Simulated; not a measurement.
## CaO with a Ca vacancy: Gradients around a point defect

Defect: a Ca vacancy, cell charge -2, 53 atoms; a supercell of CaO (rock salt type, Fm-3m) built from a structure deposited in the COD, with all atoms left at the host's positions.

Space group Fm-3m (No. 225); a = 14.4390 Å.

```csv
site,Wyckoff,site symmetry,x,y,z
Ca1,48h,m.m2,0.1667,0.1667,0.0000
Ca4,32f,.3m,0.3333,0.1667,0.1667
Ca14,24e,4m.m,0.5000,0.5000,0.3333
O27,32f,.3m,0.1667,0.1667,0.1667
O29,24e,4m.m,0.5000,0.5000,0.1667
O31,48i,m.m2,0.5000,0.3333,0.3333
O40,4b,m-3m,0.5000,0.5000,0.5000
```

One atom of each set is listed; the run and its k-mesh use a cell of 53 atoms with edges of 10.21, 10.21, 10.21 Å.

The vacancy sits at fractional position (0.0000, 0.0000, 0.0000).

The numbers come from a DFT calculation (PBE, plane waves and PAW, scalar-relativistic, 420 eV cutoff, Γ-centred 2×2×2 k-points, Fermi–Dirac smearing 0.01 eV, cell charge -2).

V_zz is the principal component of the electric field gradient with the largest magnitude, η = (V_xx − V_yy)/V_zz and C_Q = eQV_zz/h.

Moments used: Q(17O) = -25.58 mb; Q(43Ca) = -40.80 mb.

(1) What gradients do the nuclei at and around the defect feel?

## Answers

(1) The run is not spin-polarised.

```
site  atoms alike  distance (Å)  to the next image (Å)  V_zz (10²¹ V/m²)     η  C_Q (MHz)
 O29            6          2.41                   8.68             -1.34  0.00      0.829
 Ca1           12          3.40                   6.81              0.81  0.16     -0.800
 O27            8          4.17                   7.22             -0.44  0.00      0.270
Ca14            6          4.81                   7.61             -1.01  0.00      1.000
 O31           12          5.38                   5.38             -0.54  0.37      0.336
 Ca4            8          5.89                   5.89            -0.032  0.00      0.031
 O40            1          7.22                   7.22              0.00     –          0
```

In the pure host every site is cubic and has no gradient, so all of these come from the defect and its images; values under about 0.05 can also be numerical noise.

The defect repeats with the cell of 53 atoms, so it feels its images. O31, Ca4 and O40 lie about as near to a second image as to the first, so V_zz and η there (zeros too) aren't those beside a lone defect. A uniform background compensates the cell's charge. The neighbours have not yet relaxed around the defect (largest force 1.9 eV/Å), and relaxing can change the values around it severalfold.

Hardware: 1 thread of Arm Neoverse V1 (aarch64; 8 cores open to the job, memory cap 3.0 GiB, no GPU), a shared host with a load of 0.3 a core. Wall time 95 s, CPU time 95 s, peak memory 1.4 GiB.
